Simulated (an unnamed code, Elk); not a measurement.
## Do Elk and the unnamed code agree on Li (Fm-3m)?

```yaml
crystal:
  lattice:
    - [0.00000, 2.20200, 2.20200]
    - [2.20200, 0.00000, 2.20200]
    - [2.20200, 2.20200, 0.00000]
  atoms:
    - { symbol: Li, position: [0.00000, 0.00000, 0.00000] }
```

Cell and positions are as listed in the database, not relaxed. Both programs use PBEsol, scalar-relativistic bands, a 10×10×10 mesh for the density and a 20×20×20 mesh for the levels. Elk 11.2.3 with local patches: APW+lo, RKmax 7.5, extra and conduction local orbitals on the fine mesh. The unnamed code: LAPW with a basis error target of 1 meV/atom.

(1) How do the interband spectra along x compare, as means of ε₂ over windows of 3 eV (independent particles; Gaussian lines of σ = 0.15 eV in the unnamed code, Lorentzian lines of half width 0.19 eV in Elk)?

(2) And the Drude plasma energy along x?

## Answers

(1) 

| window (eV) | Elk | unnamed code | unnamed code/Elk |
| --- | --- | --- | --- |
| 3 to 6 | 0.78 | 0.86 | 1.11 |
| 6 to 9 | 0.25 | 0.24 | 0.96 |
| 9 to 12 | 0.18 | 0.18 | 0.99 |
| 12 to 15 | 0.11 | 0.11 | 1.00 |
| 15 to 18 | 0.05 | 0.05 | – |
| 18 to 21 | 0.01 | 0.01 | – |
| 21 to 24 | 0.01 | 0.01 | – |

Lorentzian tails move some weight between windows, most of all next to a gap or a strong peak.

(2) Elk's sum at the mesh points (smearing 0.19 eV) gives 6.44 eV, the unnamed code's at the mesh points (smearing 0.027 eV) 5.71 eV, and a sum over the unnamed code's slopes with each state quadratic over its cell 6.58 eV. Sums at mesh points hang on mesh and smearing, so their spread is mostly sampling and not basis.

Keep in mind: these sums move with the mesh, by several per cent and more for small sheets.

Wall time: PBEsol band structure in the unnamed code, 5.7 s on one thread of Intel Xeon Platinum 8488C (Sapphire Rapids). The hosts were shared with other jobs. The unnamed code was a development build.
